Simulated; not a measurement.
TaSe2:

```xyz
3
Lattice="3.5098 0.0000 0.0000 -1.7549 3.0396 0.0000 0.0000 0.0000 6.5996" Properties=species:S:1:pos:R:3 pbc="T T T"
Ta    0.0000    0.0000    0.0000
Se    0.0000    2.0264    1.6275
Se    1.7549    1.0132    4.9721
```

The cell is a database's computed one.

```yaml
Program: an electronic-structure code
Task: relaxation of cell and atoms
Functional: LDA
Potentials_or_basis: built-in PAW
Cutoff: "420 eV (not typed: the program's choice for these potentials)"
k_mesh: 9 × 9 × 4
Occupations: fermi-dirac, width 0.05 eV
Spin: no spin polarisation
```

At the start: volume 23.47 Å³/atom.

Problem. Where does the relaxation end?

Solution. It ends after 7 steps and the volume is 20.42 Å³/atom (-13.0 %); space group P-3m1 (No. 164, to 0.05 Å).

Step by step:
```tsv
step	energy change (eV)	largest force (eV/Å)	volume (Å³)
1	0.0000	0.2018	70.41
2	-0.0903	0.3218	62.20
3	-0.1265	0.0158	62.35
4	-0.1299	0.0548	60.65
5	-0.1308	0.0002	61.35
6	-0.1309	0.0010	61.27
7	-0.1294	0.0007	61.27
```

Final structure:
```
Ta Se
1.0
     3.39632    0.00000    0.00000
    -1.69816    2.94130    0.00000
     0.00000    0.00000    6.13335
Ta Se
1 2
Cartesian
  0.0000 0.0000 0.0000
  0.0000 1.9609 1.6580
  1.6982 0.9804 4.4753
```

Caveat: the plane-wave basis is chosen anew once the cell has moved, so the energies of steps on either side of that aren't comparable; the PAW data sets come from PBE, with cores solved anew for the run's functional, which leaves a small shift of forces and pressure.

The LDA cell relaxation behind this (3 atoms in its input) took 17 s on 2 threads of Intel Xeon Platinum 8259CL (Skylake/Cascade Lake), with a peak memory of 0.46 GiB. Command: `dft run input.yaml --threads 2 --pin off --max-ram 5632MiB --backend cpu --events-out ev --progress --plain --runs-dir out`. The host was shared, and the program was a development build.
